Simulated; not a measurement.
**MnAu under changes of volume**

One of the cells (16.503 Å³/atom); the others are scaled copies at fixed shape and fractional positions:

```
CELL_PARAMETERS angstrom
3.20776 0.00000 0.00000
0.00000 3.20776 0.00000
0.00000 0.00000 3.20776
ATOMIC_POSITIONS crystal
Au 0.00000 0.00000 0.00000
Mn 0.50000 0.50000 0.50000
```

The cell comes from a database or a generator and needn't be the stable form of this composition.

| Item | Value |
| --- | --- |
| Program | unnamed code |
| Functional | PBEsol |
| Potentials or basis | built-in PAW |
| Cutoff | 420 eV (not typed: the program's choice for these potentials) |
| k mesh | 8 × 8 × 8 |
| Occupations | fermi-dirac, width 0.05 eV |
| Spin | collinear spin, ferromagnetic start |
| Starting moments | [0.0, 4.0] μB |

```tsv
volume (Å³/atom)	energy over the lowest point (meV/atom)	pressure (GPa)	moment (μB per cell)
15.513	0.00	1.0	3.90
15.843	0.92	-1.7	3.95
16.173	?	?	?
16.503	17.66	-6.1	4.06
16.834	31.97	-7.8	4.12
17.164	49.71	-9.4	4.17
17.494	70.55	-10.9	4.21
```

What does the run at 16.173 Å³/atom give?

Energy over the lowest point 7.10 meV/atom; pressure -4.0 GPa; moment 4.00 μB per cell.

Worked out: A Birch-Murnaghan fit of order 3 (a polynomial in V^(-2/3)) to the other rows has its minimum at 15.61 Å³/atom with B0 = V·E''(V) = 127 GPa and B' = 5.2. It gives 7.06 meV/atom at 16.173 Å³/atom, against the run's 7.10, and -dE/dV = -4.1 GPa, against -4.0. A straight line through the other rows of the moment, of slope 0.16 μB per Å³/atom, gives 4.01 μB, against the run's 4.00.

Energies are extrapolated to zero smearing.

Caveats: the PAW data sets come from PBE, with cores solved anew for the run's functional, which leaves a small shift of forces and pressure.

Time and hardware: 7 timed runs behind this (PBEsol single point; inputs of 2 atoms) took 8.5 to 12 s of wall time each (median 9 s), on one thread of Intel Xeon at 2.3 GHz. Launch command: `dft run input.yaml --threads 1 --pin off --max-ram 3584MiB --backend cpu --events-out ev --progress --plain --runs-dir out`. The hosts were shared with other jobs. The program was a development build.
